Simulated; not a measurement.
# What DFT gives for YB₂Ir₃

```yaml
crystal:
  lattice:
    - [2.73198, 4.72666, 0.00000]
    - [2.73198, -4.72666, 0.00000]
    - [0.02067, 0.00000, -3.11717]
  atoms:
    - { symbol: B, position: [0.33200, 0.66800, 0.00000] }
    - { symbol: B, position: [0.66800, 0.33200, 0.00000] }
    - { symbol: Y, position: [0.00000, 0.00000, 0.00000] }
    - { symbol: Ir, position: [0.50000, 0.00000, 0.50000] }
    - { symbol: Ir, position: [0.00000, 0.50000, 0.50000] }
    - { symbol: Ir, position: [0.50000, 0.50000, 0.50000] }
```

The numbers come from plane-wave PAW DFT: LDA, no spin polarisation, 420 eV, 5×5×8 Γ-centred k points, cold occupations (width 0.0259 eV). Nothing was relaxed.

Problem. Metal or insulator?

Solution. It is a metal, with about 2.2 states/eV a cell as the mean within 0.25 eV of the Fermi level, mostly Ir d (61 %) and B p (17 %).

Problem. What does the stress say?

Solution. The pressure is -9.0 GPa (compression positive), so with the atoms held at these fractions the cell would first shrink. The principal stresses -10.2, -9.9, -7.0 GPa differ, so its shape would change too.

Problem. Is it stable against the elements?

Solution. -0.68 eV an atom against the elements' usual phases (free molecules for gases, crystals otherwise, with no correction for O₂ or N₂), so it is bound against them; other compounds may still compete. Relaxing would lower it.

Problem. Which atom feels the largest force, and which way?

Solution. The largest is on B1 (and as large on other atoms): 0.11 eV/Å, components (0.00, 0.11, 0.00). It makes 111° with the line to a nearest neighbour, Ir4 at 2.21 Å.

Problem. How is the charge shared?

Solution. Bader charges in e: Y +1.68, B +0.10, Ir -0.63. In the mean Y gives up most and Ir takes most.

Problem. Describe some of the short contacts.

Solution. B–Ir at 2.21 Å: least valence density 0.60 e/Å³ and ELF 0.58 there. Y–Y at 3.12 Å: least valence density 0.09 e/Å³ and ELF 0.03 there. Y–Ir at 3.14 Å: least valence density 0.18 e/Å³ and ELF 0.14 there. Both are smooth PAW fields, read partly inside the augmentation spheres.

Origin: a database entry at a rescaled volume.

Cost: the run behind this (6 atoms in its input) needed 62 s of wall time on one thread of Arm Neoverse V2. The command was `dft run input.yaml --threads 1 --pin off --max-ram 2560MiB --backend cpu --events-out ev --progress --plain --runs-dir out`. The host was shared, so the time is rough. The program was a development build.
